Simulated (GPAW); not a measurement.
Set up this calculation in GPAW 26.7.0, as an ASE script.

```yaml
Task: relaxation of cell and atoms
Functional: PBEsol
Dispersion: D3
Potentials_or_basis: PAW data sets generated in the run's folder for this functional
Cutoff: 600 eV
Basis: pw
k_mesh: 5 × 5 × 4
Occupations: fermi-dirac, width 0.05 eV
Spin: no spin polarisation
Maxiter: 150
Optimizer: BFGS
Fmax: 0.02 eV/Å
Max_steps: 60
Convergence: density=1e-05 forces=0.0001
```

Zn2SeS:

```
Se Zn S
1.0
     3.90929    0.00000    0.00000
     0.00000    3.90929    0.00000
     0.00000    0.00000    5.52212
Se Zn S
1 2 1
Direct
  0.00000 0.00000 0.50000
  0.00000 0.50000 0.23694
  0.50000 0.00000 0.76306
  0.50000 0.50000 0.00000
```

The cell comes from a database or a generator and needn't be the stable form of this composition.

These files were run (other wordings do the same):

run.py

```python
from ase import Atoms
from ase.calculators.mixing import SumCalculator
from ase.filters import FrechetCellFilter
from ase.io import write
from ase.optimize import BFGS
from dftd3.ase import DFTD3
from gpaw import GPAW, PW, setup_paths

setup_paths.insert(0, '.')

atoms = Atoms(['Se', 'Zn', 'Zn', 'S'],
              cell=[[3.90928706, 0.0, 0.0],
                    [0.0, 3.90928706, 0.0],
                    [0.0, 0.0, 5.52211514]],
              scaled_positions=[[0.0, 0.0, 0.5],
                                [0.0, 0.5, 0.23693637],
                                [0.5, 0.0, 0.76306363],
                                [0.5, 0.5, 0.0]],
              pbc=True)

calc = GPAW(mode=PW(600),
            xc='PBEsol',
            kpts={'size': (5, 5, 4), 'gamma': True},
            occupations={'name': 'fermi-dirac', 'width': 0.05},
            nbands=31,
            convergence={'density': 1e-05, 'forces': 0.0001},
            maxiter=150,
            txt='gpaw.txt')
atoms.calc = SumCalculator([calc, DFTD3(method='pbesol', damping='d3zero')])
opt = BFGS(FrechetCellFilter(atoms), trajectory='relax.traj', logfile='-')
done = opt.run(fmax=0.02, steps=60)
calc.write('gs.gpw')
write('result.traj', atoms)
print('Converged:', done)
print('Cell:', atoms.cell.cellpar().round(4))
print('Volume:', round(atoms.get_volume(), 4))
print(atoms.get_scaled_positions().round(5))
```

Potentials or basis: PAW data sets generated in the run's folder for this functional, pw.

Run with:

```sh
$ gpaw-setup -f PBEsol S Se Zn
$ OMP_NUM_THREADS=1 python run.py
```

Results of the run:

- Relaxed volume: 20.16 Å³/atom
- Relaxed cell: a = 3.851 Å, b = 3.851 Å, c = 5.437 Å, α = 90.00°, β = 90.00°, γ = 90.00°
- Space group after relaxing (to 0.05 Å): P-4m2 (No. 115)
- Energy gained by relaxing: 9.8 meV/atom
- Ionic steps: 4
- Pressure after relaxing: 0.0 GPa
- Largest force after relaxing: 0.015 eV/Å
- Band gap on the k mesh: 1.67 eV, direct
- Dispersion energy per atom: -0.229 eV

Caveat: the real-space grid changes only in steps as the cell moves.

It took 94 s on 1 thread of Intel(R) Xeon(R) Platinum 8488C (Sapphire Rapids) (shared host), peak memory 0.27 GiB.
